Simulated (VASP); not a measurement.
# RbCl (Fm-3m) in VASP: notebook

The runs below take RbCl through single point, relaxation of the atoms, atomic charges, with PBEsol, HF+D4, PBEsol+D4, PBE.

Everything below comes from runs of VASP 6.6.1. Logs are shortened: lines on timing, memory, paths and dates and some standing lists are left out, and cuts for length are marked.

## (1) The structure

The structure is cubic, space group Fm-3m (No. 225). The conventional cell has a = 6.548 Å, b = 6.548 Å, c = 6.548 Å, α = 90.00°, β = 90.00°, γ = 90.00°. Rb (site symmetry m-3m) is surrounded by 6 Cl at 3.27 Å. Cl (site symmetry m-3m) is surrounded by 6 Rb at 3.27 Å.

## (2) Single point, PBEsol

INCAR

```
SYSTEM = RbCl
PREC = Accurate
ENCUT = 520
EDIFF = 1E-7
ISMEAR = 0
SIGMA = 0.1
LREAL = .False.
LASPH = .True.
NELM = 80
ALGO = Normal
ISIF = 2
LWAVE = .False.
LCHARG = .True.
GGA = PS
LELF = .True.
LVHAR = .True.
```

KPOINTS

```
Automatic mesh
0
Gamma
  7 7 7
  0 0 0
```

POSCAR

```
RbCl
1.0
    0.0000000000      3.2740000000      3.2740000000
    3.2740000000      0.0000000000      3.2740000000
    3.2740000000      3.2740000000      0.0000000000
Rb Cl
1 1
Direct
    0.0000000000      0.0000000000      0.0000000000
    0.5000000000      0.5000000000      0.5000000000
```

Potentials or basis: VASP PAW PBE potentials, release 54 (Rb_sv, Cl).

On the command line:

```
$ cat potpaw_PBE.54/Rb_sv/POTCAR potpaw_PBE.54/Cl/POTCAR > POTCAR
$ mpirun -np 1 vasp_std > vasp.out
```

OUTCAR:

```text
SYSTEM = RbCl
   PREC = Accurate
   ENCUT = 520
   EDIFF = 1E-7
   ISMEAR = 0
   LREAL = .False.
   LASPH = .True.
   NELM = 80
   ISIF = 2
   GGA = PS

 ion  position               nearest neighbor table
   1  0.000  0.000  0.000-   2 3.27   2 3.27   2 3.27   2 3.27   2 3.27   2 3.27
   2  0.500  0.500  0.500-   1 3.27   1 3.27   1 3.27   1 3.27   1 3.27   1 3.27

  LATTYP: Found a face centered cubic cell.
 ALAT       =     6.5480000000

  Lattice vectors:

 A1 = (   0.0000000000,   3.2740000000,   3.2740000000)
 A2 = (   3.2740000000,   0.0000000000,   3.2740000000)
 A3 = (   3.2740000000,   3.2740000000,   0.0000000000)

Analysis of symmetry for initial positions (statically):
=====================================================================
 Subroutine PRICEL returns:
 Original cell was already a primitive cell.

 Routine SETGRP: Setting up the symmetry group for a
 face centered cubic supercell.

 Subroutine GETGRP returns: Found 48 space group operations
 (whereof 48 operations were pure point group operations)
 out of a pool of 48 trial point group operations.

The static configuration has the point symmetry O_h .

Analysis of symmetry for dynamics (positions and initial velocities):
=====================================================================
 Subroutine PRICEL returns:
 Original cell was already a primitive cell.

 Routine SETGRP: Setting up the symmetry group for a
 face centered cubic supercell.

 Subroutine GETGRP returns: Found 48 space group operations
 (whereof 48 operations were pure point group operations)
 out of a pool of 48 trial point group operations.

The dynamic configuration has the point symmetry O_h .

 Subroutine INISYM returns: Found 48 space group operations
 (whereof 48 operations are pure point group operations),
 and found     1 'primitive' translations

----------------------------------------------------------------------------------------

                                     Primitive cell

  volume of cell :      70.1885

  direct lattice vectors                    reciprocal lattice vectors
     0.000000000  3.274000000  3.274000000    -0.152718387  0.152718387  0.152718387
     3.274000000  0.000000000  3.274000000     0.152718387 -0.152718387  0.152718387
     3.274000000  3.274000000  0.000000000     0.152718387  0.152718387 -0.152718387

  length of vectors
     4.630135203  4.630135203  4.630135203     0.264516006  0.264516006  0.264516006

  position of ions in fractional coordinates (direct lattice)
     0.000000000  0.000000000  0.000000000
     0.500000000  0.500000000  0.500000000

  ion indices of the primitive-cell ions
   primitive index   ion index
                 1           1
                 2           2

----------------------------------------------------------------------------------------

 KPOINTS: Automatic mesh

Automatic generation of k-mesh.
 Grid dimensions read from file:
 generate k-points for:    7    7    7

 Generating k-lattice:

  Cartesian coordinates                     Fractional coordinates (reciprocal lattice)
    -0.021816912  0.021816912  0.021816912     0.142857143  0.000000000  0.000000000
     0.021816912 -0.021816912  0.021816912     0.000000000  0.142857143  0.000000000
     0.021816912  0.021816912 -0.021816912     0.000000000  0.000000000  0.142857143

  Length of vectors
     0.037788001  0.037788001  0.037788001

  Shift w.r.t. Gamma in fractional coordinates (k-lattice)
     0.000000000  0.000000000  0.000000000

 Subroutine IBZKPT returns following result:
 ===========================================

 Found     20 irreducible k-points:

 Following reciprocal coordinates:
            Coordinates               Weight
  0.000000  0.000000  0.000000      1.000000
  0.142857  0.000000  0.000000      8.000000
  0.285714  0.000000  0.000000      8.000000
  0.428571  0.000000  0.000000      8.000000
  0.142857  0.142857  0.000000      6.000000
  0.285714  0.142857  0.000000     24.000000
[... 12 lines left out ...]
 -0.428571  0.428571  0.142857     24.000000
 -0.285714  0.428571  0.142857     24.000000
   k-points           NKPTS =     20   k-points in BZ     NKDIM =     20   number of bands    NBANDS=     12
   number of dos      NEDOS =    301   number of ions     NIONS =      2
   total plane-waves  NPLWV =  46656
   dimension x,y,z NGX =    36 NGY =   36 NGZ =   36
   dimension x,y,z NGXF=    72 NGYF=   72 NGZF=   72
   ions per type =               1   1
   NGX,Y,Z   is equivalent  to a cutoff of  12.93, 12.93, 12.93 a.u.
   NGXF,Y,Z  is equivalent  to a cutoff of  25.85, 25.85, 25.85 a.u.
 SYSTEM =  RbCl
   PREC   = accura    normal or accurate (medium, high low for compatibility)
   ISTART =      0    job   : 0-new  1-cont  2-samecut
   ICHARG =      2    charge: 1-file 2-atom 10-const
   ISPIN  =      1    spin polarized calculation?
   LNONCOLLINEAR =      F non collinear calculations
   LSORBIT =      F    spin-orbit coupling
   LASPH  =      T    aspherical Exc in radial PAW
   ENCUT  =  520.0 eV  38.22 Ry    6.18 a.u.   8.61  8.61  8.61*2*pi/ulx,y,z
   NELM   =     80;   NELMIN=  2; NELMDL= -5     # of ELM steps
   EDIFF  = 0.1E-06   stopping-criterion for ELM
   LREAL  =      F    real-space projection
   EDIFFG = 0.1E-05   stopping-criterion for IOM
   NSW    =      0    number of steps for IOM
   IBRION =     -1    ionic relax: 0-MD 1-quasi-New 2-CG
   NFREE  =      0    steps in history (QN), initial steepest desc. (CG)
   ISIF   =      2    stress and relaxation
   ISYM   =      2    0-nonsym 1-usesym 2-fastsym
   POTIM  = 0.5000    time-step for ionic-motion
   TEBEG  =    0.0;   TEEND  =   0.0 temperature during run
   PSTRESS=    0.0 pullay stress
   NELECT =      16.0000    total number of electrons
   NUPDOWN=      -1.0000    fix difference up-down
   EMIN   =  10.00;   EMAX   =-10.00  energy-range for DOS
   EFERMI =   0.00;   METHOD = LEGACY
   ISMEAR =     0;   SIGMA  =   0.10  broadening in eV -4-tet -1-fermi 0-gaus
   EFERMI_NEDOS =   21; number of points for ismear=-14 and -15
   IALGO  =     38    algorithm
   IMIX   =      4    mixing-type and parameters
     AMIX     =   0.40;   BMIX     =  1.00
     AMIX_MAG =   1.60;   BMIX_MAG =  1.00
  volume/ion in A,a.u.               =      35.09       236.83
  Fermi-wavevector in a.u.,A,eV,Ry     =   1.000060  1.889840 13.607465  1.000120
  Thomas-Fermi vector in A             =   2.132392
   LORBIT       =      0    0 simple, 1 ext, 2 COOP (PROOUT), +10 PAW based schemes
   GGA     = PS    functional components
   LHFCALC =     F    Hartree Fock is set to
   AEXX    =    0.0000 exact exchange contribution
   IVDW    =     0    specifies the selected vdW correction
   LEPSILON=     F    determine dielectric tensor
   LRPA    =     F    only Hartree local field effects (RPA)
 non-spin polarized calculation
 Gauss-broadening in eV      SIGMA  =   0.10
  energy-cutoff  :      520.00
  volume of cell :       70.19
 maximum number of plane-waves:      1917
   NGX = 17   NGY = 17   NGZ = 17

 number of electron      16.0000001 magnetization

 Free energy of the ion-electron system (eV)
  ---------------------------------------------------
  ext. energy  EPLUGINS =         0.00000000
  ---------------------------------------------------
  free energy    TOTEN  =        -6.89454399 eV

  energy without entropy =       -6.89454399  energy(sigma->0) =       -6.89454399

 E-fermi :  -1.4871     XC(G=0):  -7.5903

 val. band max:       -1.8942026473   @ k =   0.0000   0.0000   0.0000
 cond. band min:       2.9931784551   @ k =   0.0000   0.0000   0.0000
 fundamental gap:      4.8873811024
 Fermi energy:        -1.4870962354

 k-point     1 :       0.0000    0.0000    0.0000
  band No.  band energies     occupation
      1     -25.7352      2.00000
      2     -13.8769      2.00000
      3      -9.7952      2.00000
      4      -9.7952      2.00000
      5      -9.7952      2.00000
      6      -1.8942      2.00000
      7      -1.8942      2.00000
      8      -1.8942      2.00000
      9       2.9932      0.00000
     10       6.0187      0.00000
     11       6.0187      0.00000
     12       6.0187      0.00000

 k-point     2 :       0.1429    0.0000    0.0000
  band No.  band energies     occupation
      1     -25.7319      2.00000
      2     -13.8901      2.00000
      3      -9.7976      2.00000
      4      -9.7976      2.00000
      5      -9.7892      2.00000
      6      -2.1043      2.00000
      7      -1.9669      2.00000
      8      -1.9669      2.00000
      9       3.4737      0.00000
     10       5.8676      0.00000
     11       6.2790      0.00000
     12       6.2790      0.00000

 k-point     3 :       0.2857    0.0000    0.0000
  band No.  band energies     occupation
      1     -25.7244      2.00000
      2     -13.9193      2.00000
      3      -9.8031      2.00000
      4      -9.8031      2.00000
      5      -9.7762      2.00000
      6      -2.5013      2.00000
      7      -2.1222      2.00000
      8      -2.1222      2.00000
      9       4.5894      0.00000
     10       5.7906      0.00000
     11       7.0193      0.00000
     12       7.0193      0.00000
[... 226 lines left out ...]
 k-point    19 :      -0.4286    0.4286    0.1429
  band No.  band energies     occupation
      1     -25.7134      2.00000
      2     -13.8572      2.00000
      3     -10.0102      2.00000
      4      -9.9317      2.00000
      5      -9.8266      2.00000
      6      -2.3053      2.00000
      7      -2.1753      2.00000
      8      -2.0568      2.00000
      9       4.7663      0.00000
     10       6.2148      0.00000
     11       7.3167      0.00000
     12       8.2784      0.00000

 k-point    20 :      -0.2857    0.4286    0.1429
  band No.  band energies     occupation
      1     -25.7128      2.00000
      2     -13.8679      2.00000
      3     -10.0030      2.00000
      4      -9.9437      2.00000
      5      -9.7900      2.00000
      6      -2.3857      2.00000
      7      -2.1578      2.00000
      8      -2.1462      2.00000
      9       5.3867      0.00000
     10       6.0788      0.00000
     11       7.4079      0.00000
     12       7.5764      0.00000

------------------------ aborting loop because EDIFF is reached ----------------------------------------

  FORCE on cell =-STRESS in cart. coord.  units (eV):
  Direction    XX          YY          ZZ          XY          YZ          ZX
  --------------------------------------------------------------------------------------
  -------------------------------------------------------------------------------------
  Total       -0.0053346     -0.0053346     -0.0053346      0.0000000      0.0000000      0.0000000
  in kB       -0.1217728     -0.1217728     -0.1217728      0.0000000      0.0000000      0.0000000
  external PRESSURE =      -0.1217728 kB  Pullay stress =       0.0000000 kB

 VOLUME and BASIS-vectors are now :
 -----------------------------------------------------------------------------
  energy-cutoff  :      520.00
  volume of cell :       70.19
      direct lattice vectors                 reciprocal lattice vectors
     0.000000000  3.274000000  3.274000000    -0.152718387  0.152718387  0.152718387
     3.274000000  0.000000000  3.274000000     0.152718387 -0.152718387  0.152718387
     3.274000000  3.274000000  0.000000000     0.152718387  0.152718387 -0.152718387

 POSITION                                       TOTAL-FORCE (eV/Angst)
 -----------------------------------------------------------------------------------
      0.00000      0.00000      0.00000         0.000000      0.000000      0.000000
      3.27400      3.27400      3.27400        -0.000000     -0.000000     -0.000000
 -----------------------------------------------------------------------------------
    total drift:                                0.000000      0.000000      0.000000

  FREE ENERGIE OF THE ION-ELECTRON SYSTEM (eV)
  ---------------------------------------------------
  free  energy   TOTEN  =        -6.8945439870 eV

  energy  without entropy=       -6.8945439870  energy(sigma->0) =       -6.89454399
```

Run time: 20 s. Hardware: 1 thread of Intel Xeon Platinum 8175M at 2.50GHz (Skylake/Cascade Lake), shared host; peak memory 0.2 GiB.

Results:

```yaml
Free_energy: -6.8945 eV
Pressure: 0.0 GPa
Band_gap_on_the_k_mesh: 4.89 eV, direct
```

Levels at points of the mesh, in eV from the valence-band top:
| k point | band 4 | band 5 | band 6 | band 7 | band 8 | band 9 | band 10 | band 11 | band 12 |
| --- | --- | --- | --- | --- | --- | --- | --- | --- | --- |
| (0.00, 0.00, 0.00) | -7.90 | -7.90 | 0.00 | 0.00 | 0.00 | 4.89 | 7.91 | 7.91 | 7.91 |

Caveat: the PAW data sets were made with another functional, which shifts forces and pressure a little; an odd mesh through Γ misses points on the zone boundary, where band edges often lie. Expect the measured gap to be larger: semilocal functionals such as PBEsol lack the derivative discontinuity.

## (3) Single point, PBEsol

run.py

```python
from ase.calculators.vasp import Vasp
from ase.dft.bandgap import bandgap
from ase.io import read

atoms = read('RbCl.cif')
calc = Vasp(
    directory='calc',
    xc='pbesol',
    pp='PBE',
    setups='recommended',
    pp_version='54',
    prec='Accurate',
    encut=520,
    ediff=1e-07,
    ismear=0,
    sigma=0.1,
    lreal=False,
    lasph=True,
    nelm=80,
    algo='Fast',
    isif=2,
    lwave=False,
    lcharg=True,
    lelf=True,
    lvhar=True,
    kpts=[7, 7, 7],
    gamma=True,
    nbands=15,
)
atoms.calc = calc

print('energy (eV):', atoms.get_potential_energy())
print('free energy (eV):', atoms.get_potential_energy(force_consistent=True))
print('forces (eV/A):')
print(atoms.get_forces())
print('stress (eV/A^3, Voigt):', atoms.get_stress())
print('Fermi level (eV):', calc.get_fermi_level())
gap, top, bottom = bandgap(calc)
print('band gap (eV):', gap, 'from (spin, k, band)', top, 'to', bottom)
```

RbCl.cif

```cif
data_RbCl
_cell_length_a 4.63013520
_cell_length_b 4.63013520
_cell_length_c 4.63013520
_cell_angle_alpha 60.00000000
_cell_angle_beta 60.00000000
_cell_angle_gamma 60.00000000
_space_group_name_H-M_alt 'P1'
_space_group_name_Hall 'P 1'
_space_group_IT_number 1
loop_
_space_group_symop_operation_xyz
'x,y,z'
loop_
_atom_site_label
_atom_site_type_symbol
_atom_site_symmetry_multiplicity
_atom_site_Wyckoff_symbol
_atom_site_fract_x
_atom_site_fract_y
_atom_site_fract_z
_atom_site_occupancy
Rb1 Rb 1 a 0.0000000000 0.0000000000 0.0000000000 1
Cl1 Cl 1 a 0.5000000000 0.5000000000 0.5000000000 1
```

Potentials or basis: VASP PAW PBE potentials, release 54 (Rb_sv, Cl).

On the command line:

```
$ python run.py
```

Wall time 52 s (1 thread of Intel Xeon Platinum 8175M at 2.50GHz (Skylake/Cascade Lake), shared host); peak memory 0.2 GiB.

Results (log left out):

- Free energy: -6.8945 eV
- Pressure: 0.0 GPa
- Band gap on the k mesh: 4.89 eV, direct

Levels at points of the mesh, in eV from the valence-band top:
```tsv
k point	band 5	band 6	band 7	band 8	band 9	band 10	band 11	band 12
(0.00, 0.00, 0.00)	-7.90	0.00	0.00	0.00	4.89	7.91	7.91	7.91
```

Caveat: the PAW data sets were made with another functional, which shifts forces and pressure a little; an odd mesh through Γ misses points on the zone boundary, where band edges often lie.

## (4) Relaxation of the atoms, HF+D4 (volume scaled by 0.8)

POSCAR

```
RbCl
1.0
    0.0000000000      3.0393123682      3.0393123682
    3.0393123682      0.0000000000      3.0393123682
    3.0393123682      3.0393123682      0.0000000000
Rb Cl
1 1
Direct
    0.0000000000      0.0000000000      0.0000000000
    0.5000000000      0.5000000000      0.5000000000
```

INCAR.step1

```
SYSTEM = RbCl
ALGO = Normal
EDIFF = 1E-5
ENCUT = 520
GGA = PE
ISMEAR = -5
LASPH = .TRUE.
LCHARG = .FALSE.
LREAL = .FALSE.
LWAVE = .TRUE.
NBANDS = 9
NELM = 60
PREC = Accurate
SIGMA = 0.05
```

INCAR.step2

```
SYSTEM = RbCl
AEXX = 1.0
AGGAC = 0.0
ALDAC = 0.0
ALGO = Normal
EDIFF = 1E-6
EDIFFG = -0.02
ENCUT = 520
GGA = PE
HFRCUT = -1
IBRION = 2
ISIF = 2
ISMEAR = -5
ISTART = 1
IVDW = 13
LASPH = .TRUE.
LCHARG = .FALSE.
LHFCALC = .TRUE.
LREAL = .FALSE.
LWAVE = .FALSE.
NBANDS = 9
NELM = 60
NSW = 60
PREC = Accurate
PRECFOCK = Fast
SIGMA = 0.05
```

KPOINTS

```
k-points
0
G
  4 4 4
  0 0 0
```

Potentials or basis: VASP PAW PBE potentials, release 64 (Rb_sv, Cl).

On the command line:

```
$ cat potpaw_PBE.64/Rb_sv/POTCAR potpaw_PBE.64/Cl/POTCAR > POTCAR
$ cp INCAR.step1 INCAR
$ mpirun -np 1 vasp_std > vasp.out
$ cp INCAR.step2 INCAR
$ mpirun -np 1 vasp_std > vasp.out
```

Run time: 3.1 min. Hardware: 1 thread of Intel Xeon Platinum 8175M at 2.50GHz (Skylake/Cascade Lake), shared host; peak memory 0.17 GiB.

Results (log left out):

* Free energy: -11.9986 eV
* Pressure after relaxing: 10.5 GPa
* Band gap on the k mesh: 14.23 eV, indirect (least direct gap 14.27 eV)
* Dispersion energy per atom: -0.259 eV

Final structure:
```
Rb Cl
1.0
     0.00000    3.03931    3.03931
     3.03931    0.00000    3.03931
     3.03931    3.03931    0.00000
Rb Cl
1 1
Direct
  0.00000 0.00000 0.00000
  0.50000 0.50000 0.50000
```

Levels at points of the mesh, in eV from the valence-band top:
```csv
k point,band 4,band 5,band 6,band 7,band 8,band 9
"(0.00, 0.00, 0.00)",-8.91,-8.91,0.00,0.00,0.00,14.36
"(0.50, 0.00, 0.00)",-8.89,-8.71,-1.54,-0.77,-0.77,17.02
"(0.50, 0.50, 0.00)",-9.23,-9.23,-0.21,-0.04,-0.04,14.23
```

Caveat: the k mesh is coarse (spacing up to 0.45 Å⁻¹), so the values aren't converged, least of all with exact exchange; the relaxation stopped at its first step, so nothing moved; the PAW data sets were made with another functional, which shifts forces and pressure a little.

(Part 1 of 2 ends here.)
